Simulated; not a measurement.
Runs of the program on ZnCdSe2. Symmetry: P-4m2, No. 115, tetragonal system. Conventional cell: a = 4.150 Å, b = 4.150 Å, c = 5.962 Å, α = 90.00°, β = 90.00°, γ = 90.00°. Around Cd (site symmetry -4m2) lie 4 Se at 2.64 Å. Around Se (site symmetry 2mm) lie 2 Zn at 2.47 Å and 2 Cd at 2.64 Å. Around Zn (site symmetry -4m2) lie 4 Se at 2.47 Å. The cell comes from a database or a generator and needn't be the stable form of this composition.

```csv
share of exact exchange,gap on the mesh (eV),pressure (GPa),largest force (eV/Å)
0.5,2.97,-0.3,(b)
0.1,1.18,1.3,0.06
0.15,1.39,1.0,0.07
0.05,0.98,1.5,0.04
0.4,2.50,0.1,0.13
0.25,1.82,0.6,0.10
0.2,(a),0.8,0.08
0.3,2.04,0.4,0.11
```

Alike in all rows: task single point; level HSE06 form with a typed share of exact exchange; potentials or basis built-in PAW; no spin polarisation; cell as given; k mesh 4 × 4 × 3; cutoff (eV) 420; smearing fermi-dirac 0.05 eV.

Problem. Fill in the values left out.

Solution. (a) 1.60; (b) 0.16.

Caveats: odd divisions of the mesh miss points on the zone boundary, where band edges often lie, so the gap on the mesh can be too wide; the PAW data sets come from PBE, with cores solved anew for the run's functional, which leaves a small shift of forces and pressure; the thresholds are loose for stress.

A k mesh can miss the band edges, and the runs leave out spin-orbit coupling on Cd, Se.

Cost: 8 timed runs behind this (inputs of 4 atoms) took 52 to 86 s of wall time each (median 76 s), on 2 threads of Intel Xeon at 2.7 GHz. Launch command: `dft run input.yaml --threads 2 --pin off --max-ram 5632MiB --backend cpu --events-out ev --progress --plain --runs-dir out`. The hosts were shared with other jobs. The program was a development build.
